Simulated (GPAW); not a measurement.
MgB2:

```xyz
3
Lattice="3.0850 0.0000 0.0000 -1.5425 2.6717 0.0000 0.0000 0.0000 3.5230" Properties=species:S:1:pos:R:3 pbc="T T T"
Mg    0.0000    0.0000    0.0000
B     1.5425    0.8906    1.7615
B     0.0000    1.7811    1.7615
```

```yaml
Program: GPAW 26.7.0
Task: relaxation of cell and atoms
Functional: SOGGA
Potentials_or_basis: PAW data sets generated in the run's folder for this functional
Cutoff: 800 eV
Basis: pw
k_mesh: 7 × 7 × 5
Occupations: fermi-dirac, width 0.05 eV
Spin: no spin polarisation
```

At the start: pressure -3.7 GPa; volume 9.68 Å³/atom.

Task: Where does the relaxation end?

Result: Over 6 steps the energy falls by 2.5 meV/atom and the volume is 9.45 Å³/atom (-2.4 %); space group P6/mmm (No. 191, to 0.05 Å).

Step by step:
| step | energy change (eV) | largest force (eV/Å) | pressure (GPa) | volume (Å³) |
| --- | --- | --- | --- | --- |
| 1 | 0.0000 | 0.0000 | -3.66 | 29.04 |
| 2 | -0.0018 | 0.0000 | -3.19 | 28.95 |
| 3 | -0.0071 | 0.0000 | 0.03 | 28.35 |
| 4 | -0.0072 | 0.0000 | -0.03 | 28.35 |
| 5 | -0.0074 | 0.0000 | -0.19 | 28.36 |
| 6 | -0.0074 | 0.0000 | -0.10 | 28.34 |

Final structure:
```
Mg B
1.0
     3.06346    0.00000    0.00000
    -1.53173    2.65304    0.00000
     0.00000    0.00000    3.48672
Mg B
1 2
Direct
  0.00000 0.00000 0.00000
  0.66667 0.33333 0.50000
  0.33333 0.66667 0.50000
```

Caveat: the real-space grid changes only in steps as the cell moves.

The SOGGA cell relaxation behind this (3 atoms in its input) took 54 s on one thread of Arm Neoverse V1. The host was shared with other jobs.
